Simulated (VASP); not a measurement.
**TiCo3: relaxation of cell and atoms with PBE+U**

Crystal: TiCo3.

```
Co Ti
1.0
     3.57100    0.00000    0.00000
     0.00000    3.57100    0.00000
     0.00000    0.00000    3.57100
Co Ti
3 1
Direct
  0.50000 0.50000 0.00000
  0.50000 0.00000 0.50000
  0.00000 0.50000 0.50000
  0.00000 0.00000 0.00000
```

```
Program                : VASP 6.6.1
Task                   : relaxation of cell and atoms
Functional             : PBE
Potentials or basis    : VASP PAW PBE potentials, release 64 (Co, Ti_sv)
Cutoff                 : 600 eV
k mesh                 : 6 × 6 × 6
Occupations            : fermi-dirac, width 0.05 eV
Spin                   : collinear spin, antiferromagnetic start
Starting moments       : [2.0, -2.0, 2.0, -1.0] μB
Hubbard terms          : Co d U = 4 eV, Ti d U = 4 eV
Further INCAR settings : ALGO = Normal; EDIFF = 1e-06; IBRION = 2; EDIFFG = -0.02; NSW = 40; ISIF = 3
```

The relaxed volume is 13.60 Å³/atom and the relaxed cell is a = 3.671 Å, b = 4.036 Å, c = 3.671 Å, α = 90.00°, β = 90.00°, γ = 90.00°. The space group after relaxing (to 0.05 Å) is P4/mmm (No. 123). The energy gained by relaxing is 165.8 meV/atom, the ionic steps are 9 and the pressure after relaxing is 0.0 GPa. The band gap on the k mesh is none (metal or under the smearing width) and the net moment is 0.36 μB per cell. The site moments are Co +1.81, -1.99; Ti -0.90 μB and the valence electrons inside the program's atomic spheres are Co 8.14, 8.17; Ti 10.11.

Step by step:
| step | energy change (eV) | largest force (eV/Å) | pressure (GPa) | volume (Å³) |
| --- | --- | --- | --- | --- |
| 1 | 0.0000 | 0.0000 | 24.63 | 45.54 |
| 2 | -0.5394 | 0.0000 | -5.56 | 58.06 |
| 3 | -0.5996 | 0.0000 | -0.06 | 54.44 |
| 4 | -0.5997 | 0.0000 | -0.36 | 54.63 |
| 5 | -0.6317 | 0.0000 | -0.46 | 54.67 |
| 6 | -0.6626 | 0.0000 | -0.48 | 54.68 |
| 7 | -0.6628 | 0.0000 | -0.53 | 54.69 |
| 8 | -0.6631 | 0.0000 | 0.35 | 54.20 |
| 9 | -0.6633 | 0.0000 | 0.03 | 54.40 |

Final structure:
```
Co Ti
1.0
     3.67148    0.00000    0.00000
     0.00000    4.03566    0.00000
     0.00000    0.00000    3.67148
Co Ti
3 1
Direct
  0.50000 0.50000 0.00000
  0.50000 0.00000 0.50000
  0.00000 0.50000 0.50000
  0.00000 0.00000 0.00000
```

Levels at points of the mesh, in eV from the Fermi level:
Spin up:
```tsv
k point	band 17	band 18	band 19	band 20	band 21	band 22	band 23	band 24
(0.00, 0.00, 0.00)	-1.44	-1.44	-0.38	0.23	1.04	2.66	2.92	2.92
(0.50, 0.00, 0.00)	-2.28	-2.09	-1.45	0.66	0.97	1.23	1.58	1.90
(0.00, 0.50, 0.00)	-2.44	-2.44	-1.75	-1.68	1.41	1.54	1.54	2.86
(0.50, 0.50, 0.00)	-2.18	-1.86	-1.75	-1.68	0.10	1.91	1.94	2.19
(0.50, 0.00, 0.50)	-2.65	-2.65	-1.33	0.16	0.16	0.86	1.71	1.71
(0.50, 0.50, 0.50)	-1.63	-0.44	-0.06	0.05	0.05	0.05	1.24	1.24
```
Spin down:
```tsv
k point	band 18	band 19	band 20	band 21	band 22	band 23
(0.00, 0.00, 0.00)	0.80	1.06	1.38	1.83	1.83	2.26
(0.50, 0.00, 0.00)	-1.19	-0.75	-0.57	1.90	2.03	2.10
(0.00, 0.50, 0.00)	-0.13	0.46	0.46	0.76	0.77	1.00
(0.50, 0.50, 0.00)	-1.64	-1.64	-1.32	0.98	1.24	1.60
(0.50, 0.00, 0.50)	-0.05	0.56	0.56	0.59	0.59	2.30
(0.50, 0.50, 0.50)	-0.44	-0.28	-0.28	0.99	0.99	1.70
```

Eigenvalues of the final occupation matrices:
| site | spin | trace | eigenvalues |
| --- | --- | --- | --- |
| site 1 d | 1 | 4.57 | 0.90 0.90 0.91 0.92 0.93 |
| site 1 d | 2 | 2.74 | 0.12 0.12 0.82 0.84 0.84 |
| site 2 d | 1 | 2.73 | 0.04 0.15 0.82 0.82 0.89 |
| site 2 d | 2 | 4.56 | 0.89 0.90 0.90 0.93 0.94 |
| site 3 d | 1 | 4.57 | 0.90 0.90 0.91 0.92 0.93 |
| site 3 d | 2 | 2.74 | 0.12 0.12 0.82 0.84 0.84 |
| site 4 d | 1 | 0.43 | 0.06 0.06 0.08 0.08 0.15 |
| site 4 d | 2 | 1.29 | 0.12 0.20 0.20 0.26 0.51 |

It took 10 min on 1 thread of AMD EPYC 9R45 (Zen 5) (shared host), peak memory 0.22 GiB.

Caveat: the volume moved by over 15 % at a fixed basis, so the end points are rough; the U is typed as a test and isn't derived for this compound. The state reached can hang on the start; a lower one may exist.
